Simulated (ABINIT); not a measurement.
Here is an ABINIT 10.8.3 (patched build) calculation.

File run.abi:

```
# Pseudopotentials
pp_dirpath "./"
pseudos "Cs.GGA_PBE-JTH.xml"

# Structure
acell 10.2532316672 10.2532316672 10.2532316672 Angstrom
rprim
    -0.2490772066     0.2490772066     0.9359065607
     0.2490772066    -0.2490772066     0.9359065607
     0.2490772066     0.2490772066    -0.9359065607
ntypat 1
znucl 55
natom 2
typat 1 1
xred
     0.5039260000     0.5017080000     0.0043740000
     0.2564550000     0.7458060000     0.5050110000
chkprim 0
chksymtnons 0
tolsym 1.0e-6

# Plane-wave basis
ecut 20.0
pawecutdg 40.0

# k points
kptopt 1
ngkpt 7 7 7
nshiftk 1
shiftk 0.0 0.0 0.0

# Exchange and correlation
ixc 11

# Bands and occupations
nband 13
occopt 3
tsmear 0.00183747

# SCF cycle
nstep 100
tolvrs 1.0e-9

# Output
iomode 3
prtwf 0
prtden 0
prteig 0
prtebands 0
enunit 1
```

Potentials or basis: JTH PAW PBE v2.0.

Launch:

```sh
$ abinit run.abi > log 2>&1
```

**Question.** What does it give for the band gap on the k mesh?

**Answer.** None (metal or under the smearing width).

**Question.** Estimate the largest force.

**Answer.** 0.010 eV/Å.

**Question.** Estimate the pressure.

**Answer.** -0.1 GPa.

Stress tensor (GPa, compression positive):
```
-0.10  0.00  0.00
 0.00 -0.09  0.00
 0.00  0.00 -0.22
```

The run has no spin-orbit coupling, so splittings on Cs are missing.

Timing: the PBE single point behind this (2 atoms in its input) took 23 min of wall time on one thread of Arm Neoverse V1. The host was shared with other jobs, which can slow a run.
